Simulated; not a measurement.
## As: competing structures

Computed with an electronic-structure code, DFT PBE, scalar-relativistic, plane waves, PAW. Settings: cutoff 420 eV, Γ-centred meshes no coarser than 0.19 Å⁻¹ for metals and 0.3 Å⁻¹ for insulators (2π included), Gaussian smearing.

All energies are static (0 K, no zero-point motion). Larger cells and other orderings weren't all tried, so the list isn't exhaustive. For metals, differences of a few meV/atom aren't resolved. Weakly bound directions are ill-defined at this level, which has no dispersion term (As P-3m1, As P6_3mc, As R-3m, As C2/m, As Cmce). No run is spin-polarised.

```
 #                         started from         space group  atoms  V (Å³/atom)  ΔE (meV/atom)  gap on mesh (eV)
 1                        a random cell     P-3m1 (No. 164)      2         30.5              0              0.80
 2           sites of a reported C cell    P6_3mc (No. 186)      4         30.1              0              0.69
 3  sites of a reported C cell, changed      R-3m (No. 166)      8         31.6              1              0.93
 4  sites of a reported C cell, changed      R-3m (No. 166)      4         32.2              1              1.08
 5  sites of a reported O cell, changed       C2/m (No. 12)      2         34.3              1              1.39
 6          sites of a reported Sb cell      R-3m (No. 166)      2         22.8              1              0.00
 7  sites of a reported O cell, changed      R-3m (No. 166)      2         34.6              2              1.41
 8                        database cell       Cmce (No. 64)      4         24.9             17              0.00
 9  sites of a reported C cell, changed    I4/mmm (No. 139)      2         21.5             52              0.00
10          sites of a reported Ga cell       Cmcm (No. 63)      2         22.9            111              0.00
11                        database cell     Pm-3m (No. 221)      1         20.3            115              0.00
12  sites of a reported O cell, changed    I4/mmm (No. 139)      2         21.8            148              0.00
13                     lonsdaleite type  P6_3/mmc (No. 194)      4         26.9            157              0.00
14  sites of a reported C cell, changed  P6_3/mmc (No. 194)      8         26.4            167              0.00
15                        beta-tin type  I4_1/amd (No. 141)      2         20.3            235              0.00
16                        a random cell       Cmm2 (No. 35)      3         25.4            253              0.00
17                simple hexagonal type    P6/mmm (No. 191)      1         20.1            280              0.00
18                        a random cell     P4_322 (No. 95)      4         28.6            310              0.00
19                         diamond type     Fd-3m (No. 227)      2         28.6            320              0.00
20            alpha-boron type, changed      R-3m (No. 166)     12         24.0            327              0.00
21                        a random cell       Amm2 (No. 38)      3         28.5            339              0.00
22               graphite type, changed  P6_3/mmc (No. 194)      4         23.8            428              0.00
23                           omega type    P6/mmm (No. 191)      3         19.2            451              0.00
24                    indium (bct) type    I4/mmm (No. 139)      1         19.9            484              0.00
```

4 further structures lie higher and aren't listed.

The first two are tied within the noise. The first: Space group P-3m1 (No. 164), trigonal, a = 3.612 Å, c = 5.407 Å. As has 3 As at 2.51 Å.

```cif
data_structure
_symmetry_space_group_name_H-M 'P-3m1'
_symmetry_Int_Tables_number 164
_cell_length_a 3.6116
_cell_length_b 3.6116
_cell_length_c 5.4073
_cell_angle_alpha 90.000
_cell_angle_beta 90.000
_cell_angle_gamma 120.000
_cell_volume 61.08
loop_
_atom_site_label
_atom_site_type_symbol
_atom_site_symmetry_multiplicity
_atom_site_Wyckoff_symbol
_atom_site_fract_x
_atom_site_fract_y
_atom_site_fract_z
_atom_site_occupancy
As1 As 2 d 0.33333 0.66667 0.87152 1
```

The second: Space group P6_3mc (No. 186), hexagonal, a = 3.614 Å, c = 10.640 Å. As on Wyckoff site a (2 atoms of the primitive cell) has 3 As at 2.51 Å; As on Wyckoff site b (2 atoms of the primitive cell) is coordinated by 3 As at 2.51 Å.

Time and hardware: 36 of the runs behind this (PBE cell relaxation) needed 2.9 s to 8.9 min of wall time each (median 1.8 min), on 1 to 4 threads (processor not recorded). The program was a development build.
